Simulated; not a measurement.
Crystal: GaSe.

```
CELL_PARAMETERS angstrom
1.88709 1.08951 8.70470
-1.88709 1.08951 8.70470
0.00000 -2.17902 8.70470
ATOMIC_POSITIONS crystal
Se 0.57597 0.57597 0.57597
Se 0.75767 0.75767 0.75767
Ga 0.95354 0.95354 0.95354
Ga 0.04681 0.04681 0.04681
```

Measurements of this composition are mostly on another form, of space group No. 187.

Base run:

- Program: an electronic-structure code
- Functional: PBEsol
- Potentials or basis: all-electron LAPW, scalar-relativistic
- Cutoff: 301 eV (chosen from the basis error)
- Basis error allowed: 0.002 eV/atom
- k mesh: 8 × 8 × 8
- Occupations: fermi-dirac, width 0.05 eV
- Spin: no spin polarisation

Its results: band gap on the k mesh 1.26 eV, direct; pressure -0.5 GPa; largest force 0.051 eV/Å.

Problem. The run is repeated on the same cell with these changes: potentials or basis from all-electron LAPW, scalar-relativistic to all-electron LAPW, non-relativistic. What comes out?

Solution. Band gap on the k mesh 1.68 eV, direct; pressure 0.0 GPa; largest force 0.089 eV/Å.

Caveats: relativity is left out, which matters for the heavier elements (some runs).

A k mesh can miss the band edges.

Run times: of two timed runs behind this (PBEsol band structure; inputs of 4 atoms), the shorter needed 2.6 min of wall time and the longer 2.7 min, on 2 threads of Intel Xeon at 2.5 GHz (Skylake/Cascade Lake). The hosts were shared, and the program was a development build.
